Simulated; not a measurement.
# BaSrO2: the cell at several levels of theory

One table from this session's results is given with a row withheld; the runs are named, their logs left out.

The runs shown are made with an electronic-structure code. PAW datasets, plane waves, zero pressure. The values are computed, spin-unpolarised, and not measurements.

### Starting point

The symmetry is P4/mmm (No. 123, tetragonal); conventional cell a = 3.842 Å, c = 5.428 Å, 20.03 Å³ an atom. Ba has 6 O at 2.71–2.72 Å; Sr has 6 O at 2.71–2.72 Å; O has 2 Ba at 2.71 Å and 4 Sr at 2.72 Å; O has 2 Sr at 2.71 Å and 4 Ba at 2.72 Å.

Structure file:

```
Ba Sr O
1.0
     3.84186    0.00000    0.00000
     0.00000    3.84186    0.00000
     0.00000    0.00000    5.42780
Ba Sr O
1 1 2
Direct
  0.50000 0.50000 0.50000
  0.00000 0.00000 0.00000
  0.50000 0.50000 0.00000
  0.00000 0.00000 0.50000
```

The first run:

Contents of input.yaml:

```yaml
crystal:
  lattice:
    - [3.841857, 0.0, 0.0]
    - [0.0, 3.841857, 0.0]
    - [0.0, 0.0, 5.427798]
  atoms:
    - { symbol: Ba, position: [0.5, 0.5, 0.5] }
    - { symbol: Sr, position: [0.0, 0.0, 0.0] }
    - { symbol: O, position: [0.5, 0.5, 0.0] }
    - { symbol: O, position: [0.0, 0.0, 0.5] }
kpoints:
  mp_grid: { grid: [6, 6, 4] }
hamiltonian:
  xc: pbe
scf:
  occupations: { method: fermi_dirac, width: 0.02 }
relax:
  f_tol: 0.005
  cell: {}
output:
  write_density: true
  write_potential: true
  elf: true
  volumetric_format: npy
```

Command:

```console
$ dft run input.yaml --threads 2 --pin off --max-ram 2211MiB --backend cpu --events-out ev --progress --plain --runs-dir out
```

Among the steps run: PBE: cell and atoms; r2SCAN: cell and atoms; Relaxing with PBEsol; LDA: cell and atoms; Relaxing with HSE06.

One table of the session follows, with a row left open; its other results are not shown here.

It belongs to the step «The cells side by side». 

| level | a (Å) | c (Å) | volume (Å³/atom) |
| --- | --- | --- | --- |
| PBE | 3.822 | 5.399 | 19.721 |
| r2SCAN | 3.800 | 5.368 | 19.376 |
| PBEsol | 3.767 | 5.322 | 18.885 |
| LDA | ? | ? | ? |
| HSE06 | 3.793 | 5.358 | 19.274 |

**Question.** Estimate the row for LDA.

The run gave: a (Å): 3.727; c (Å): 5.266; volume (Å³/atom): 18.289. In the column «a (Å)» it is the lowest.

The first relaxation changed the volume by -1.5 % from the start. LDA gives the smallest cell and PBE the largest; they differ by 7.8 % in volume, a mean of 2.5 % in length. The meshes differ: PBE 6×6×4, r2SCAN 6×6×4, PBEsol 6×6×4, LDA 6×6×4, HSE06 4×4×4.

Wall time of the runs with 4 atoms in the input: LDA relaxation, 8.6 s; PBEsol relaxation, 9.2 s; PBE relaxation, 11 s; r2SCAN relaxation, 16 s; HSE06 relaxation, 74 s. They ran on 2 threads of Arm Neoverse V2. This isn't a like-for-like benchmark. The hosts were shared, so the times are rough. The program was a development build.
